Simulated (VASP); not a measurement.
# TiS2 (P-3m1) in VASP: notebook, part 2 of 2

VASP 6.6.1. The steps go on from the part before.

**5. Single point, PBE**

This run uses another cell than the first one, of 70.06 Å³/atom, 3.661 times its volume.

File INCAR:

```
SYSTEM = TiS2
PREC = Accurate
ENCUT = 750
EDIFF = 1E-7
ISMEAR = 0
SIGMA = 0.05
LREAL = .False.
LASPH = .True.
NELM = 120
ALGO = Normal
ISIF = 2
LWAVE = .False.
LCHARG = .False.
LDIPOL = .True.
IDIPOL = 3
DIPOL = 0.5 0.5 0.500
GGA = PE
NBANDS = 23
LVHAR = .True.
LVACPOTAV = .True.
```

File KPOINTS:

```
Automatic mesh
0
Gamma
  10 10 1
  0 0 0
```

File POSCAR:

```
TiS2
1.0
    3.4120000000      0.0000000000      0.0000000000
   -1.7060000000      2.9548786800      0.0000000000
    0.0000000000      0.0000000000     20.8475000000
S Ti
2 1
Direct
    0.6666666667      0.3333333333      0.4317064396
    0.3333333333      0.6666666667      0.5682935604
    0.0000000000      0.0000000000      0.5000000000
```

Potentials or basis: VASP PAW PBE potentials, release 64 (S, Ti_sv).

Started as:

```console
cat potpaw_PBE.64/S/POTCAR potpaw_PBE.64/Ti_sv/POTCAR > POTCAR
mpirun -np 1 vasp_std > vasp.out
```

OUTCAR:

```text
SYSTEM = TiS2
   PREC = Accurate
   ENCUT = 750
   EDIFF = 1E-7
   ISMEAR = 0
   LREAL = .False.
   LASPH = .True.
   NELM = 120
   ISIF = 2
   GGA = PE

 Found     14 irreducible k-points:

 Following reciprocal coordinates:
            Coordinates               Weight
  0.000000  0.000000  0.000000      1.000000
  0.100000  0.000000  0.000000      6.000000
  0.200000  0.000000  0.000000      6.000000
  0.300000 -0.000000  0.000000      6.000000
  0.400000  0.000000  0.000000      6.000000
  0.500000  0.000000  0.000000      3.000000
   k-points           NKPTS =     14   k-points in BZ     NKDIM =     14   number of bands    NBANDS=     23
   number of dos      NEDOS =    301   number of ions     NIONS =      3
   total plane-waves  NPLWV = 172800
   dimension x,y,z NGX =    30 NGY =   30 NGZ =  192
   dimension x,y,z NGXF=    60 NGYF=   60 NGZF=  384
   ions per type =               2   1
   NGX,Y,Z   is equivalent  to a cutoff of  14.62, 14.62, 15.31 a.u.
   NGXF,Y,Z  is equivalent  to a cutoff of  29.23, 29.23, 30.62 a.u.
 SYSTEM =  TiS2
   PREC   = accura    normal or accurate (medium, high low for compatibility)
   ISTART =      0    job   : 0-new  1-cont  2-samecut
   ICHARG =      2    charge: 1-file 2-atom 10-const
   ISPIN  =      1    spin polarized calculation?
   LNONCOLLINEAR =      F non collinear calculations
   LSORBIT =      F    spin-orbit coupling
   LASPH  =      T    aspherical Exc in radial PAW
[... 51 lines left out ...]
  energy without entropy =      -19.95336968  energy(sigma->0) =      -19.95400425

 E-fermi :  -2.6849     XC(G=0):  -3.2463

 val. band max:       -2.6962754935   @ k =   0.0000   0.0000   0.0000
 cond. band min:      -2.6593428969   @ k =   0.5000   0.0000   0.0000
 fundamental gap:      0.0369325966
 Fermi energy:        -2.6848636736

 k-point     1 :       0.0000    0.0000    0.0000
  band No.  band energies     occupation
      1     -60.4432      2.00000
      2     -36.6666      2.00000
      3     -36.6158      2.00000
      4     -36.6158      2.00000
      5     -16.2288      2.00000
      6     -15.0276      2.00000
[... 145 lines left out ...]
     22       6.5907      0.00000
     23       6.7998      0.00000

 [... further k-points ...]
[... 5 lines left out ...]
  --------------------------------------------------------------------------------------
  -------------------------------------------------------------------------------------
  Total       -0.0276828     -0.0276828     -0.1047539      0.0000000      0.0000000      0.0000000
  in kB       -0.2110175     -0.2110175     -0.7985059      0.0000000      0.0000000      0.0000000
  external PRESSURE =      -0.4068470 kB  Pullay stress =       0.0000000 kB

 VOLUME and BASIS-vectors are now :
 -----------------------------------------------------------------------------
  energy-cutoff  :      750.00
  volume of cell :      210.19
      direct lattice vectors                 reciprocal lattice vectors
     3.412000000  0.000000000  0.000000000     0.293083236  0.169211685  0.000000000
    -1.706000000  2.954878680  0.000000000     0.000000000  0.338423370  0.000000000
     0.000000000  0.000000000 20.847500000     0.000000000  0.000000000  0.047967382

 POSITION                                       TOTAL-FORCE (eV/Angst)
 -----------------------------------------------------------------------------------
      1.70600      0.98496      9.00000         0.000000     -0.000000      0.034755
     -0.00000      1.96992     11.84750        -0.000000      0.000000     -0.034755
      0.00000      0.00000     10.42375        -0.000000      0.000000     -0.000000
 -----------------------------------------------------------------------------------
    total drift:                                0.000000      0.000000      0.000000

  FREE ENERGIE OF THE ION-ELECTRON SYSTEM (eV)
  ---------------------------------------------------
  free  energy   TOTEN  =       -19.9546388283 eV

  energy  without entropy=      -19.9533696792  energy(sigma->0) =      -19.95400425

 vacuum level on the upper side and lower side of the slab         3.062         3.062
```

stdout:

```text
POSCAR found type information on POSCAR S Ti
 POSCAR found :  2 types and       3 ions
 scaLAPACK will be used
 LDA part: xc-table for (Slater+PW92), standard interpolation
 POSCAR, INCAR and KPOINTS ok, starting setup
 FFT: planning ... GRIDC
 FFT: planning ... GRID_SOFT
 FFT: planning ... GRID
 WAVECAR not read
 entering main loop
 -----------------------------------------------------------------------------
|                                                                             |
|           W    W    AA    RRRRR   N    N  II  N    N   GGGG   !!!           |
|           W    W   A  A   R    R  NN   N  II  NN   N  G    G  !!!           |
|           W    W  A    A  R    R  N N  N  II  N N  N  G       !!!           |
|           W WW W  AAAAAA  RRRRR   N  N N  II  N  N N  G  GGG   !            |
|           WW  WW  A    A  R   R   N   NN  II  N   NN  G    G                |
|           W    W  A    A  R    R  N    N  II  N    N   GGGG   !!!           |
|                                                                             |
|     Did not find any points to average over, which means that no vacuum     |
|     field-free region was found. Please increase the size of  your cell     |
|     in the dimension of the dipole correction to obtain accurate            |
|     workfunction values.                                                    |
|                                                                             |
 -----------------------------------------------------------------------------
```

Wall time 2.3 min (1 thread of AMD EPYC 9R14 (Zen 4), shared host); peak memory 0.44 GiB.

These settings aren't checked as converged: the numbers below hold their error.

What came out:

| Property | Result |
| --- | --- |
| Free energy | -19.9546 eV |
| Largest force | 0.035 eV/Å |
| Band gap on the k mesh | 0.04 eV, indirect (least direct gap 0.42 eV) |
| Ionisation potential of the upper face | 5.76 eV |

**6. The reference run**

An earlier run on the cell as given: functional PBEsol; potentials or basis VASP PAW PBE potentials, release 64 (Ti_sv, S); cutoff 520 eV; k mesh 9 × 9 × 5; occupations fermi-dirac, width 0.05 eV; no spin polarisation.

* Pressure: -3.5 GPa
* Largest force: 0.260 eV/Å
* Band gap on the k mesh: none (metal or under the smearing width)
